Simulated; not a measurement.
# H interstitial in AlGaP2

All numbers below come from an electronic-structure code, DFT PBE, scalar-relativistic, plane waves, PAW. Run with 420 eV cutoff, 2×2×2 k-mesh, shifted by half a step, Gaussian smearing of 0.01 eV, collinear spin in charge 0 alone.

Host crystal, relaxed:

```
CELL_PARAMETERS angstrom
3.89608 0.00000 0.00000
0.00000 3.89608 0.00000
0.00000 0.00000 5.50200
ATOMIC_POSITIONS crystal
Al 0.50000 0.50000 0.50000
Ga 0.00000 0.00000 0.00000
P 0.00000 0.50000 0.25116
P 0.50000 0.00000 0.74884
```

Supercell of 32 atoms, rows in host cell vectors: 0 -2 1; 0 2 1; -2 0 -1. Atoms relax at the host's cell from a start displaced at random by 0.06 Å near the defect, so other minima may exist. The cell is small, so energies carry finite-size errors of tenths of an eV. The host's Kohn–Sham gap is 1.63 eV. Atoms are taken from and returned to the elements' standard states. Charged cells are corrected for image charges with the computed static dielectric tensor (mean 11.6) and aligned with the host's potential at far atoms (alignment terms reach 0.06 eV). No band-filling term is added, and the Fermi level counts from the host's valence band top.

Defect: H interstitial set at (0.000, 0.500, 0.750) of the host cell. In charges +1, 0 some atom moved by up to 2.5 Å, so the relaxed defect can differ in kind from the start. Before relaxation its nearest neighbours are 2 Al at 2.38 Å, 2 Ga at 2.38 Å, 5 P at 2.75 Å, 1 P at 2.76 Å.

| charge | E_f at the valence band top (eV) | over the neutral state (eV) | moment (μB) | largest move (Å) | atoms near the site |
| --- | --- | --- | --- | --- | --- |
| +1 | 0.67 | -1.28 | 0.00 | 2.46 | 1 P at 1.44 Å, 1 Al at 1.88 Å, 1 Ga at 2.97 Å, 1 Ga at 2.99 Å |
| 0 | 1.95 | 0.00 | 1.00 | 0.72 | 2 Al at 2.00 Å, 1 P at 2.10 Å |
| -1 | 2.24 | 0.29 | 0.00 | 0.38 | 2 Al at 1.86 Å |

Among the charges computed the stable one is +1 at the valence band top, changing to -1 at 0.79 eV. Other sites of the defect weren't tried.

Time and hardware: 8 of the runs behind this took 1.9 s to 4.9 min of wall time each (median 17 s), on 1 to 4 threads of Arm Neoverse V2 (where recorded). Among them: PBE single point (32 atoms), 7.1 s on 4 threads; PBE relaxation (3 runs, 33 atoms), 1.8 to 4.9 min each on 4 threads. Launch command of the longest: `dft run input.yaml --threads 4 --pin off --max-ram 10240MiB --backend cpu --events-out ev --progress --plain --runs-dir out`. This isn't a like-for-like benchmark. Some machines were shared, so the times are rough. The program was a development build.
